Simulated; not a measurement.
Runs of the program on BiSb. Symmetry: R3m, No. 160, trigonal system. Conventional cell: a = 4.453 Å, b = 4.453 Å, c = 11.925 Å, α = 90.00°, β = 90.00°, γ = 120.00°. Bi (site symmetry 3m) is surrounded by 3 Sb at 3.01 Å. Around Sb (site symmetry 3m) lie 3 Bi at 3.01 Å. The cell comes from a database or a generator and needn't be the stable form of this composition.

```tsv
cell	target pressure (GPa)	gap on the mesh (eV)	pressure (GPa)
relaxed to 10 GPa	10	none	10.0
relaxed	0	0.48	0.0
relaxed to 2 GPa	2	(a)	2.0
relaxed to 5 GPa	5	0.27	5.0
relaxed to 20 GPa	20	none	20.0
relaxed to 30 GPa	30	none	30.0
```

Alike in all rows: task relaxation of cell and atoms; level PBEsol; potentials or basis built-in PAW; no spin polarisation; k mesh 7 × 7 × 7; cutoff (eV) 420; smearing fermi-dirac 0.05 eV.

Q: Estimate the missing entries.

A: (a) 0.42.

Caveats: the plane-wave basis is chosen anew once the cell has moved, so the energies of steps on either side of that aren't comparable; the PAW data sets come from PBE, with cores solved anew for the run's functional, which leaves a small shift of forces and pressure; spin-orbit coupling is left out, which moves the levels of the heavy elements (some runs); odd divisions of the mesh miss points on the zone boundary, where band edges often lie, so the gap on the mesh can be too wide (some runs); spin-orbit coupling is left out, which as a rule narrows the gap of such compounds by several tenths of an eV (some runs).

A k mesh can miss the band edges, and the runs leave out spin-orbit coupling on Bi, Sb.

A gap of «none» marks a metal or a gap under the smearing width.

Run times: 6 timed runs behind this (PBEsol cell relaxation; inputs of 2 atoms) needed 24 s to 1.8 min of wall time each (median 36 s), on 2 threads of Arm Neoverse V1. Launch command: `dft run input.yaml --threads 2 --pin off --max-ram 5632MiB --backend cpu --events-out ev --progress --plain --runs-dir out`. The hosts were shared, so the times are rough. The program was a development build.
